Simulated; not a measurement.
CsI:

```
Cs I
1.0
     0.00000    3.90508    3.90508
     3.90508    0.00000    3.90508
     3.90508    3.90508    0.00000
Cs I
1 1
Direct
  0.00000 0.00000 0.00000
  0.50000 0.50000 0.50000
```

The cell comes from a database or a generator and needn't be the stable form of this composition.

- Program: an electronic-structure code
- Task: relaxation of cell and atoms
- Functional: RPBE
- Potentials or basis: built-in PAW
- Cutoff: 420 eV (not typed: the program's choice for these potentials)
- k mesh: 6 × 6 × 6
- Occupations: fermi-dirac, width 0.05 eV
- Spin: no spin polarisation

At the start: volume 59.55 Å³/atom.

**Question.** Where does the relaxation end?

**Answer.** It ends after 5 steps and the volume is 67.23 Å³/atom (+12.9 %); space group Fm-3m (No. 225, to 0.05 Å).

Step by step:
```csv
step,energy change (eV),largest force (eV/Å),volume (Å³)
1,0.0000,0.0000,119.10
2,-0.0228,0.0000,123.53
3,-0.0431,0.0000,132.52
4,-0.0438,0.0000,134.46
5,-0.0441,0.0000,134.46
```

Final structure:
```
Cs I
1.0
     0.00000    4.06615    4.06615
     4.06615    0.00000    4.06615
     4.06615    4.06615    0.00000
Cs I
1 1
Direct
  0.00000 0.00000 0.00000
  0.50000 0.50000 0.50000
```

Caveat: the plane-wave basis is chosen anew once the cell has moved, so the energies of steps on either side of that aren't comparable; the PAW data sets come from PBE, with cores solved anew for the run's functional, which leaves a small shift of forces and pressure.

The RPBE cell relaxation behind this (2 atoms in its input) needed 7.2 s of wall time on 2 threads of Arm Neoverse V2, with a peak memory of 0.41 GiB. Launch command: `dft run input.yaml --threads 2 --pin off --max-ram 5632MiB --backend cpu --events-out ev --progress --plain --runs-dir out`. The host was shared, and the program was a development build.
